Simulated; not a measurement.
A plane-wave DFT run (scalar-relativistic PAW potentials unless the input names others): input and command.

```yaml
crystal:
  lattice:
    - [3.8197477133, 1.3289e-06, -0.004193244]
    - [-1.9098727058, 3.3079992201, 0.004193244]
    - [-1.9132268784, 1.1046020532, 3.0690106979]
  atoms:
    - { symbol: Si, position: [0.2511994138, 0.7488005862, 0.7540959308] }
    - { symbol: Si, position: [0.7488005862, 0.2511994138, 0.2459040692] }
    - { symbol: Ni, position: [0.0, 0.0, 0.0] }
basis:
  ecutwfc: 420
  ecutrho_ratio: 2
kpoints:
  mp_grid: { grid: [9, 9, 11] }
hamiltonian:
  xc: lda
scf:
  occupations: { method: gaussian, width: 0.1 }
  max_iter: 50
output:
  forces: true
  eigenvalues: true
  stress: true
```

```bash
dft run input.yaml --threads 4 --pin off --max-ram 8192MiB --backend cpu --events-out ev --progress --plain --runs-dir out
```

Abridged log:
```
Basis set: ecut = 420 eV, 737 PW (Γ)
Bands: 17, of which v1, the nominal top of the filled ones, is band 13 counted from 1 (12 counted from 0)
Symmetry: 4 space group operations
k-points: 250 of 891
SCF iter   1: F=—  HF=-6992.093243 eV  |F-HF|=—  |Δ(HF+E_count)|=         —  Δρ=1.71e-2  dr2=5.79e-2  ethr=1.77e-3  ⟨swp⟩=5.0  Hψ=21829  notcnv=0
SCF iter   2: F=—  HF=-6992.085151 eV  |F-HF|=—  |Δ(HF+E_count)|=   8.09e-3  Δρ=3.96e-3  dr2=3.85e-3  ethr=2.23e-4  ⟨swp⟩=2.9  Hψ=8456  notcnv=0  defer=9
SCF iter   3: F=—  HF=-6992.084312 eV  |F-HF|=—  |Δ(HF+E_count)|=   8.40e-4  Δρ=1.58e-3  dr2=9.13e-4  ethr=1.48e-5  ⟨swp⟩=1.0  Hψ=4240  notcnv=0  defer=9
SCF iter   4: F=—  HF=-6992.083932 eV  |F-HF|=—  |Δ(HF+E_count)|=   3.80e-4  Δρ=4.01e-4  dr2=8.85e-5  ethr=3.51e-6  ⟨swp⟩=2.5  Hψ=5974  notcnv=0  defer=9
SCF iter   5: F=—  HF=-6992.083904 eV  |F-HF|=—  |Δ(HF+E_count)|=   2.81e-5  Δρ=6.61e-5  dr2=1.90e-6  ethr=3.40e-7  ⟨swp⟩=2.6  Hψ=6020  notcnv=0  defer=9
SCF iter   6: F=—  HF=-6992.083904 eV  |F-HF|=—  |Δ(HF+E_count)|=   7.16e-7  Δρ=4.94e-5  dr2=7.93e-7  ethr=7.29e-9  ⟨swp⟩=2.0  Hψ=7471  notcnv=0  defer=9
SCF iter   7: F=-6992.083904 eV  HF=-6992.083904 eV  |F-HF|=1.16e-8  |Δ(HF+E_count)|=   7.32e-9  Δρ=1.15e-5  dr2=3.54e-8  ethr=3.85e-10  ⟨swp⟩=3.2  Hψ=18214  notcnv=0
SCF 1 converged in 7 iterations: F = -6992.083904 eV  dr2 = 3.54e-8
SCF converged after 7 iterations
Free energy (F): -6992.083904 eV
Harris-Foulkes:  -6992.083904 eV  (|F-HF|=1.16e-8)
Internal energy: -6992.079259 eV  (E = F + TS)
E sigma→0 (E₀):  -6992.081582 eV
Entropy (-TS):   -0.004645 eV (-1.548 meV/atom)
Fermi energy:    13.356012 eV
--- Forces (eV/Å), atoms counted from 1 ---
  atom   1  Si     0.00043061    -0.00024861    -0.00482144
  atom   2  Si    -0.00043061     0.00024861     0.00482144
  atom   3  Ni     0.00000000     0.00000000     0.00000000
--- Stress (GPa, compression-positive) ---
       -2.447119       0.207970       0.003367
        0.207970      -2.206976      -0.001944
        0.003367      -0.001944       0.218449
  P = ⅓ Tr σ = -1.4785 GPa (-14.785 kbar)
```

Find the fault.

The fault is a density cutoff too low for products of the waves, which reach up to 4 times the waves' cutoff (basis.ecutrho_ratio: not typed → 2, the first being the value of the sound run). Setting it back cures it. The log, from which this was withheld above, says: «Warning: basis.ecutrho_ratio = 2 (ecutrho = 840 eV) is below the records' recommended 1680 eV» «settings of this run that can trade accuracy for cost: basis.ecutrho_ratio < 4. Do not mix this run's numbers with those of runs without the same settings; the input reference describes each key» The run converged all the same, with an energy at zero smearing 2.89 meV/atom below the reference's, pressure -1.48 GPa, largest force 0.005 eV/Å, no gap on the mesh, so convergence alone doesn't show that an input is right. A reference run on usual settings, whose relaxation ended at this geometry, converged, and the end of its own relaxation has pressure -1.74 GPa, largest force 0.005 eV/Å, no gap on the mesh (its cell was held, or driven to that pressure on purpose).

Time: 7 s on 4 threads of Intel(R) Xeon(R) Platinum 8259CL CPU @ 2.50GHz (Skylake/Cascade Lake), on a shared host, peak memory 0.51 GiB.